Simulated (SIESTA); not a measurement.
# Ac under changes of volume

One of the cells (38.201 Å³/atom); the others are scaled copies at fixed shape and fractional positions:

```
Ac
1.0
    -0.04637    2.68209    2.80065
     2.53634   -0.00122    2.75550
     2.55363    2.65424   -0.01851
Ac
1
Cartesian
  0.0047 -0.0461 -0.0147
```

This isn't the form of Ac at room conditions, which is fcc.

```yaml
Program: SIESTA 5.4.2
Functional: PBEsol
Potentials_or_basis: unnamed-code NC actinides (PBE files, fully relativistic)
Basis: DZ (energy shift 0.003 Ry; two zetas on semicore shells)
Grid_cutoff: 800 Ry
Energy_shift: 0.003 Ry
k_mesh: 7 × 7 × 7
Occupations: fermi-dirac, width 0.05 eV
Spin: non-collinear spin, ferromagnetic start, spin-orbit coupling
Starting_moments: "[[0.0, 0.0, 0.5]] μB"
```

```csv
volume (Å³/atom),energy over the lowest point (meV/atom),pressure (GPa)
35.953,?,?
36.702,107.32,9.2
37.451,72.52,6.2
38.201,43.05,6.5
38.950,16.34,4.5
39.699,0.00,3.1
```

Problem. What does the run at 35.953 Å³/atom give?

Solution. Energy over the lowest point 155.22 meV/atom; pressure 10.6 GPa.

Worked out: A Birch-Murnaghan fit of order 3 (a polynomial in V^(-2/3)) to the other rows has its minimum at 40.59 Å³/atom, just outside them, with B0 = V·E''(V) = 131 GPa (rough, since the energies scatter) at fixed shape and positions, which overstates the stiffness. It gives 141.06 meV/atom at 35.953 Å³/atom, against the run's 155.22, and -dE/dV = 7.0 GPa, against 10.6.

Energies are extrapolated to zero smearing.

Caveats: the basis has no polarisation orbitals; the potentials were made for another functional, which shifts forces and pressure; short orbitals over semicore shells can move pressures by several GPa; the basis of atomic orbitals isn't converged, which shifts pressures, moduli and gaps.

Cost: 6 timed runs behind this (PBEsol single point with spin-orbit coupling) took 1.9 to 2.4 min of wall time each (median 2.3 min), on one thread of Arm Neoverse V2. Launch command of the longest: `siesta < Ac.fdf > Ac.out 2>&1`. The hosts were shared, so the times are rough.
